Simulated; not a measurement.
Computed with DFT PBE, scalar-relativistic, plane waves, PAW. Settings: cutoff 420 eV, Γ-centred meshes spaced at most about 0.3 Å⁻¹, and about 0.25 Å⁻¹ or finer for metals (2π included), Gaussian smearing. No spin polarisation.

Each guess is relaxed in cell and atoms at zero pressure, on a coarse mesh first where it starts far from rest and then on a converged one. The steps can't lower the symmetry of the start, but it can rise. Energies are static (0 K, no zero-point motion).

Two unrelaxed guesses for Te₂Pd₃:

A.

```cif
data_structure
_symmetry_space_group_name_H-M 'P6/mmm'
_symmetry_Int_Tables_number 191
_cell_length_a 4.3089
_cell_length_b 4.3089
_cell_length_c 7.7253
_cell_angle_alpha 90.000
_cell_angle_beta 90.000
_cell_angle_gamma 120.000
_cell_volume 124.21
loop_
_atom_site_label
_atom_site_type_symbol
_atom_site_symmetry_multiplicity
_atom_site_Wyckoff_symbol
_atom_site_fract_x
_atom_site_fract_y
_atom_site_fract_z
_atom_site_occupancy
Te1 Te 2 e 0.00000 0.00000 0.31392 1
Pd1 Pd 3 g 0.50000 0.00000 0.50000 1
```

B.

```cif
data_structure
_symmetry_space_group_name_H-M 'I4/mmm'
_symmetry_Int_Tables_number 139
_cell_length_a 5.6200
_cell_length_b 5.6200
_cell_length_c 7.1210
_cell_angle_alpha 90.000
_cell_angle_beta 90.000
_cell_angle_gamma 90.000
_cell_volume 224.91
loop_
_atom_site_label
_atom_site_type_symbol
_atom_site_symmetry_multiplicity
_atom_site_Wyckoff_symbol
_atom_site_fract_x
_atom_site_fract_y
_atom_site_fract_z
_atom_site_occupancy
Te1 Te 4 e 0.00000 0.00000 0.81961 1
Pd1 Pd 4 d 0.00000 0.50000 0.25000 1
Pd2 Pd 2 b 0.00000 0.00000 0.50000 1
```

Question: Which guess leads to the lower structure, and by how much?

Answer: B ends lower, by 230 meV/atom. A: P6/mmm at 24.8 Å³/atom → P6/mmm at 28.8 Å³/atom; B: I4/mmm at 22.5 Å³/atom → I4/mmm at 23.6 Å³/atom. Counting Te atoms around Pd (those within 1.25 times the shortest such distance or 1.15 times the sum of covalent radii, 1.27 where that leaves under three; a slash parts the counts of unlike sites), the end of A has Pd 4 and the end of B has Pd 2/4. End of A. Conventional cell: a = 5.167 Å, c = 6.236 Å. Te is surrounded by 6 Pd at 3.02 Å and 2 Te at 3.11–3.12 Å; Pd is surrounded by 4 Pd at 2.58 Å and 4 Te at 3.02 Å. End of B. Conventional cell: a = 5.283 Å, c = 8.460 Å. Around Te lie 5 Pd at 2.61–2.69 Å; Pd on a site of symmetry -4m2 has 4 Te at 2.69 Å; around Pd on a site of symmetry 4/mmm lie 2 Te at 2.61 Å.

Ends held by symmetry can be saddle points. Neither end is the lowest form computed: that has space group Cmcm (No. 63), is reached from a Materials Project cell and lies 0.34 eV/atom below the better end. These runs have no spin–orbit coupling, which can matter for Te. Some structure types and database cells were kept out of the candidates from the start, so a known form may be missing.
